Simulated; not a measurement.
A plane-wave DFT run (scalar-relativistic PAW potentials unless the input names others): input and command.

```yaml
crystal:
  lattice:
    - [4.5912476203, 0.0, 0.0]
    - [0.0, 4.5912476203, 0.0]
    - [0.0, 0.0, 2.9389940195]
  atoms:
    - { symbol: Xx, position: [0.0, 0.0, 0.0425315598] }
    - { symbol: Ti, position: [0.5, 0.5, 0.5425315598] }
    - { symbol: O, position: [0.304438744, 0.304438744, 0.0] }
    - { symbol: O, position: [0.195561256, 0.804438744, 0.5] }
    - { symbol: O, position: [0.695561256, 0.695561256, 0.0] }
    - { symbol: O, position: [0.804438744, 0.195561256, 0.5] }
basis:
  ecutwfc: 420
kpoints:
  mp_grid: { grid: [6, 6, 10] }
hamiltonian:
  xc: pbesol
scf:
  occupations: { method: gaussian, width: 0.05 }
  max_iter: 100
output:
  forces: true
  eigenvalues: true
  stress: true
```

```bash
dft run input.yaml --threads 1 --pin off --max-ram 2560MiB --backend cpu --events-out ev --progress --plain --runs-dir out
```

Task: What is wrong with this input?

Result: The program refuses it, because of an unknown element (crystal.atoms[0].symbol: "Ti" → "Xx"). With the sound run's settings it is accepted.

Abridged log:
```
Error: YAML parse error: error: line 7 column 17: `Xx` is not an element symbol (H … Og, case-exact)
 --> <input>:7:17
  |
5 |     - [0.0, 0.0, 2.9389940195]
6 |   atoms:
7 |     - { symbol: Xx, position: [0.0, 0.0, 0.0425315598] }
  |                 ^ `Xx` is not an element symbol (H … Og, case-exact)
8 |     - { symbol: Ti, position: [0.5, 0.5, 0.5425315598] }
9 |     - { symbol: O, position: [0.304438744, 0.304438744, 0.0] }
  |
```